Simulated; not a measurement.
# LaGe3Rh (I4mm): settings compared, part 2 of 2

### Step 3. Relaxation of cell and atoms, PBE+D4

input.yaml reads:

```yaml
crystal:
  lattice:
    - [-2.2160949951, 2.2160949951, 5.0506525313]
    - [2.2160949951, -2.2160949951, 5.0506525313]
    - [2.2160949951, 2.2160949951, -5.0506525313]
  atoms:
    - { symbol: La, position: [0.57868442, 0.57868442, 0.0] }
    - { symbol: Rh, position: [0.23887923, 0.23887923, 0.0] }
    - { symbol: Ge, position: [0.00037862, 0.00037862, 0.0] }
    - { symbol: Ge, position: [0.84192515, 0.34192515, 0.5] }
    - { symbol: Ge, position: [0.34192515, 0.84192515, 0.5] }
hamiltonian:
  xc: pbe
  pseudopotentials: { kind: paw }
  dispersion: d4
kpoints:
  mp_grid: { grid: [9, 9, 9] }
scf:
  occupations: { method: fermi_dirac, width: 0.05 }
output:
  forces: true
  stress: true
  write_density: true
  write_potential: true
  elf: true
  volumetric_format: npy
relax:
  f_tol: 0.01
  max_steps: 40
  cell: { stress_tol: 0.05 }
```

Potentials or basis: built-in PAW.

Launch:

```bash
> dft run input.yaml --threads 2 --pin off --max-ram 5632MiB --backend cpu --events-out ev --progress --plain --runs-dir out
```

What it wrote:

```text
Warning: RAYON_NUM_THREADS=2 ignored (pool sized by the plan → 2); use --threads N
Engine: dft, x86_64-unknown-linux-gnu
Pseudopotentials: kind: paw
Pseudopotential: La, paw, valence charge 11, recommended cutoff 420 eV (normal), La.paw
Pseudopotential: Rh, paw, valence charge 17, recommended cutoff 420 eV (normal), Rh.paw
Pseudopotential: Ge, paw, valence charge 14, recommended cutoff 420 eV (normal), Ge.paw
Functional definition: PBE
  parameter kappa = 0.804
  parameter beta = 0.06672455060314922
  exchange = pbe_x(kappa = kappa, mu = beta*pi^2/3)
  correlation = pbe_c(beta = beta)
[... 114 lines left out ...]
  k-point 2: bands = ["-64.5975", "-32.5434", "-32.5434", "-32.5318", "-18.7682", "-10.6950", "-10.6700", "-10.6668", "-10.6627", "-10.6575", "-10.6017", "-10.5785", "-10.5711", "-10.5628", "-10.5589", "-10.5232", "-10.4939", "-10.4915", "-10.4731", "-10.4703", "-2.6373", "-2.5846", "-2.5601", "2.7787", "5.8059", "6.5471", "8.9240", "9.7643", "10.5294", "10.8115", "11.2810", "11.7879", "12.1030", "12.4984", "12.9336", "13.9435", "15.4075", "15.7449", "15.7963", "15.8805", "15.9228", "16.0533"]
  k-point 74: bands = ["-64.5975", "-32.5429", "-32.5427", "-32.5322", "-18.7746", "-10.6982", "-10.6866", "-10.6658", "-10.6651", "-10.6563", "-10.5812", "-10.5761", "-10.5700", "-10.5628", "-10.5619", "-10.5273", "-10.4924", "-10.4884", "-10.4703", "-10.4698", "-2.7804", "-2.5172", "-2.4769", "2.8029", "5.7029", "6.4834", "9.5990", "9.7685", "9.8635", "11.1971", "11.2032", "11.5310", "12.0253", "14.1378", "14.4546", "14.9545", "15.1099", "15.3557", "15.6543", "15.7640", "15.8877", "15.9290"]
--- Relaxed structure (4 steps of the walk, 4 accepted, 1 SCFs on fresh bases) ---
  F+E_penalty+E_count = -25543.95046097 eV   max|allowed force component| = 7.258e-3 eV/Å   (the final SCF, on the basis selected at the relaxed cell)
  cell:  # Å, volume = 97.7612 Å³
    - [-2.2046651579270935, 2.2046651579270935, 5.028300055899468]
    - [2.2046651579270935, -2.2046651579270935, 5.028300055899468]
    - [2.2046651579270935, 2.2046651579270935, -5.028300055899468]
  atoms:
    - { symbol: La, position: [0.5803696382668905, 0.5803696382668905, -9.680173946858291e-19] }
    - { symbol: Rh, position: [0.23775610014378762, 0.23775610014378762, -1.1995793369499781e-18] }
    - { symbol: Ge, position: [-0.0007297470724261489, -0.0007297470724261495, -4.886292503038543e-19] }
    - { symbol: Ge, position: [0.8421982893308739, 0.342198289330874, 0.5] }
    - { symbol: Ge, position: [0.342198289330874, 0.8421982893308739, 0.5] }
```

rho_z.tsv:

```text
# z_ang	rho[e/angstrom^3]
# format = dft-planar-average/11
# lattice	-2.204665158	2.204665158	5.028300056
# lattice	2.204665158	-2.204665158	5.028300056
# lattice	2.204665158	2.204665158	-5.028300056
# sites	5
# site	57	-0.000000000	0.000000000	5.836545369
# site	45	-0.000000000	-0.000000000	2.391018023
# site	32	-0.000000000	0.000000000	-0.007338774
# site	32	-0.000000000	2.204665158	3.441351355
# site	32	2.204665158	-0.000000000	3.441351355
0.000000	1.338431e0
0.147912	1.295046e0
0.295825	1.179752e0
0.443737	1.027238e0
0.591649	8.718784e-1
0.739562	7.342690e-1
[... 32 lines left out ...]
5.620669	1.179752e0
5.768581	1.295046e0
```

v_z.tsv:

```text
# z_ang	v_es[eV]	v_tot[eV]
# format = dft-planar-average/11
# xc	pbe
# density_cutoff_ev	1680
# datasets	La=:simpson_from_first_knot:soft	Rh=:simpson_from_first_knot:soft	Ge=:simpson_from_first_knot:soft
# lattice	-2.204665158	2.204665158	5.028300056
# lattice	2.204665158	-2.204665158	5.028300056
# lattice	2.204665158	2.204665158	-5.028300056
# sites	5
# site	57	-0.000000000	0.000000000	5.836545369
# site	45	-0.000000000	-0.000000000	2.391018023
# site	32	-0.000000000	0.000000000	-0.007338774
# site	32	-0.000000000	2.204665158	3.441351355
# site	32	2.204665158	-0.000000000	3.441351355
0.000000	1.301305e0	-1.116143e1
0.147912	1.381425e0	-1.105652e1
0.295825	1.626837e0	-1.073912e1
0.443737	2.047689e0	-1.020355e1
0.591649	2.648363e0	-9.447943e0
0.739562	3.418487e0	-8.484406e0
[... 32 lines left out ...]
5.620669	1.626837e0	-1.073912e1
5.768581	1.381425e0	-1.105652e1
```

It took 52 s on 2 threads of Intel Xeon Platinum 8488C (Sapphire Rapids), shared host; peak memory 0.67 GiB.

What came out:

```
Free energy                            : -25543.9505 eV
Relaxed volume                         : 19.55 Å³/atom
Relaxed cell                           : a = 5.916 Å, b = 5.916 Å, c = 5.916 Å, α = 136.24°, β = 136.24°, γ = 63.60°
Space group after relaxing (to 0.05 Å) : I4mm (No. 107)
Energy gained by relaxing              : 1.5 meV/atom
Ionic steps                            : 5
Pressure after relaxing                : 0.0 GPa
Largest force after relaxing           : 0.007 eV/Å
Band gap on the k mesh                 : none (metal or under the smearing width)
```

Forces on the atoms (eV/Å):
```
La   0.000  0.000  0.001
Rh   0.000  0.000 -0.007
Ge   0.000  0.000  0.002
Ge   0.000  0.000  0.002
Ge   0.000  0.000  0.002
```

Step by step:
| step | energy change (eV) | largest force (eV/Å) | volume (Å³) |
| --- | --- | --- | --- |
| 1 | 0.0000 | 0.0702 | 99.22 |
| 2 | -0.0068 | 0.0220 | 97.17 |
| 3 | -0.0080 | 0.0149 | 97.77 |
| 4 | -0.0080 | 0.0073 | 97.76 |
| 5 | -0.0076 | 0.0073 | 97.76 |

Final structure:
```
La Rh Ge
1.0
    -2.20467    2.20467    5.02830
     2.20467   -2.20467    5.02830
     2.20467    2.20467   -5.02830
La Rh Ge
1 1 3
Direct
  0.58037 0.58037 0.00000
  0.23776 0.23776 0.00000
  0.99927 0.99927 0.00000
  0.84220 0.34220 0.50000
  0.34220 0.84220 0.50000
```

Caveat: the plane-wave basis is chosen anew once the cell has moved, so the energies of steps on either side of that aren't comparable; pairwise dispersion overbinds metals, which lowers pressure and volume.

### Step 4. Single point, PBE

input.yaml: that of step 3 with these lines changed.

```diff
@@ -14,3 +14,2 @@
   pseudopotentials: { kind: paw }
-  dispersion: d4
 kpoints:
@@ -18,3 +17,3 @@
 scf:
-  occupations: { method: fermi_dirac, width: 0.05 }
+  occupations: { method: gaussian, width: 0.013 }
 output:
@@ -22,9 +21,2 @@
   stress: true
-  write_density: true
-  write_potential: true
-  elf: true
-  volumetric_format: npy
-relax:
-  f_tol: 0.01
-  max_steps: 40
-  cell: { stress_tol: 0.05 }
+  eigenvalues: true
```

Launch:

```bash
> dft run input.yaml --threads 2 --pin off --max-ram 5632MiB --backend cpu --events-out ev --progress --plain --runs-dir out
```

It took 9.2 s on 2 threads of Intel Xeon Platinum 8488C (Sapphire Rapids), shared host; peak memory 0.6 GiB.

Results (log left out):

```
Free energy            : -25541.7407 eV
Pressure               : 2.0 GPa
Largest force          : 0.074 eV/Å
Band gap on the k mesh : none (metal or under the smearing width)
```

Forces in eV/Å, atoms in the order of the input:
```
La   0.000  0.000  0.074
Rh   0.000  0.000 -0.065
Ge   0.000  0.000 -0.011
Ge   0.000  0.000  0.001
Ge   0.000  0.000  0.001
```

Levels at points of the mesh, in eV from the Fermi level:
| k point | band 32 | band 33 | band 34 | band 35 | band 36 | band 37 | band 38 | band 39 |
| --- | --- | --- | --- | --- | --- | --- | --- | --- |
| (0.00, 0.00, 0.00) | -2.47 | -1.52 | -1.52 | 0.09 | 0.09 | 0.88 | 1.29 | 1.86 |

The run has no spin-orbit coupling, so splittings on La are missing.

### Step 5. Single point, PBE

input.yaml: that of step 4 with these lines changed.

```diff
@@ -17,3 +17,3 @@
 scf:
-  occupations: { method: gaussian, width: 0.013 }
+  occupations: { method: gaussian, width: 0.014 }
 output:
```

Potentials or basis: built-in PAW.

Launch:

```bash
> dft run input.yaml --threads 2 --pin off --max-ram 5632MiB --backend cpu --events-out ev --progress --plain --runs-dir out
```

What it wrote:

```text
Warning: RAYON_NUM_THREADS=2 ignored (pool sized by the plan → 2); use --threads N
[... 2 set-up lines as earlier in the session ...]
[... 70 lines left out ...]
  k-point 1: bands = ["-64.8369", "-32.7815", "-32.7815", "-32.7637", "-19.0642", "-10.9413", "-10.9264", "-10.9100", "-10.9075", "-10.9041", "-10.8330", "-10.8233", "-10.8128", "-10.8106", "-10.8077", "-10.7652", "-10.7367", "-10.7252", "-10.7105", "-10.7100", "-2.9110", "-2.7953", "-2.7809", "2.0572", "6.2228", "6.4657", "8.8616", "9.2373", "10.5109", "10.9358", "11.0209", "11.1606", "12.3049", "12.3962", "12.7863", "13.3663", "15.0733", "15.1869", "15.5695", "15.5721", "15.6075"]
  k-point 2: bands = ["-64.8369", "-32.7819", "-32.7819", "-32.7634", "-19.0582", "-10.9385", "-10.9143", "-10.9106", "-10.9066", "-10.9034", "-10.8493", "-10.8231", "-10.8166", "-10.8086", "-10.8051", "-10.7630", "-10.7365", "-10.7284", "-10.7125", "-10.7104", "-2.9102", "-2.8598", "-2.8402", "2.6278", "5.6000", "6.3224", "8.7340", "9.5558", "10.3118", "10.5995", "11.0579", "11.5705", "11.8851", "12.2291", "12.6758", "13.6972", "15.1330", "15.4524", "15.5136", "15.5889", "15.6383"]
  k-point 74: bands = ["-64.8369", "-32.7815", "-32.7813", "-32.7638", "-19.0641", "-10.9425", "-10.9291", "-10.9095", "-10.9090", "-10.9028", "-10.8299", "-10.8216", "-10.8127", "-10.8094", "-10.8089", "-10.7660", "-10.7358", "-10.7256", "-10.7100", "-10.7094", "-3.0379", "-2.7992", "-2.7613", "2.6386", "5.4770", "6.2511", "9.4104", "9.5743", "9.6558", "10.9797", "10.9933", "11.3267", "11.7921", "13.8830", "14.1981", "14.7176", "14.8524", "15.0959", "15.3729", "15.4805", "15.6046"]
```

Run time: 9.5 s. Hardware: 2 threads of Intel Xeon Platinum 8488C (Sapphire Rapids), shared host; peak memory 0.59 GiB.

Results:

```yaml
Free_energy: -25541.7407 eV
Pressure: 2.0 GPa
Largest_force: 0.074 eV/Å
Band_gap_on_the_k_mesh: none (metal or under the smearing width)
```

Forces on the atoms (eV/Å):
```
La   0.000  0.000  0.074
Rh   0.000  0.000 -0.065
Ge   0.000  0.000 -0.011
Ge   0.000  0.000  0.001
Ge   0.000  0.000  0.001
```

The run has no spin-orbit coupling, so splittings on La are missing.

### Step 6. The runs side by side

| task | level | cell | smearing | gap on the mesh (eV) | pressure (GPa) | relaxed volume (Å³/atom) | largest force (eV/Å) |
| --- | --- | --- | --- | --- | --- | --- | --- |
| relaxation of cell and atoms | PBE+D3(BJ) | relaxed | fermi-dirac 0.05 eV | - | 0.0 | 19.52 | 0.01 |
| relaxation of cell and atoms | PBE+D4 | relaxed | fermi-dirac 0.05 eV | none | 0.0 | 19.55 | 0.01 |
| single point | PBE | as given | gaussian 0.013 eV | none | 2.0 | - | 0.07 |
| single point | PBE | as given | gaussian 0.014 eV | none | 2.0 | - | 0.07 |

Alike in all rows: potentials or basis built-in PAW; no spin polarisation; k mesh 9 × 9 × 9; cutoff (eV) 420.

Caveats: the plane-wave basis is chosen anew once the cell has moved, so the energies of steps on either side of that aren't comparable (some runs); pairwise dispersion overbinds metals, which lowers pressure and volume (some runs).

Total energies depend on the potentials used, so only differences within one code and one set of settings carry meaning.
